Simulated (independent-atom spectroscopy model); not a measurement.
# Ba₃Al₅: microprobe k-ratios

Material: Ba₃Al₅, density 3.837 g/cm³ (from a DFT-relaxed cell). Simulated microprobe data: single-scattering Monte Carlo (8000 tracks, Dirac elastic cross sections, Joy-Luo stopping), k-ratios against notional pure-element standards, absorption on the way out, no fluorescence or Coster-Kronig feeding. H to Be give no line.

Input settings:

```yaml
task: "epma"
elements: ["Ba", "Al"]
counts: [3, 5]
density: 3.837   # g/cm^3
beam_energy: 25.0   # keV
take_off_angle: 40   # deg
```

Beam 25 keV at normal incidence, take-off angle 40°.

```csv
line,mass share (%),k-ratio,k / mass fraction,escaping fraction,mean depth (nm)
Ba Lα,75.3,0.707,0.94,0.84,990
Al Kα,24.7,0.0825,0.33,0.22,1100
```

Run: 1.4 s of CPU time on 1 thread of Intel(R) Xeon(R) Processor @ 2.60GHz (shared host), peak memory 0.87 GiB. The time includes the standards where they had not yet been cached.
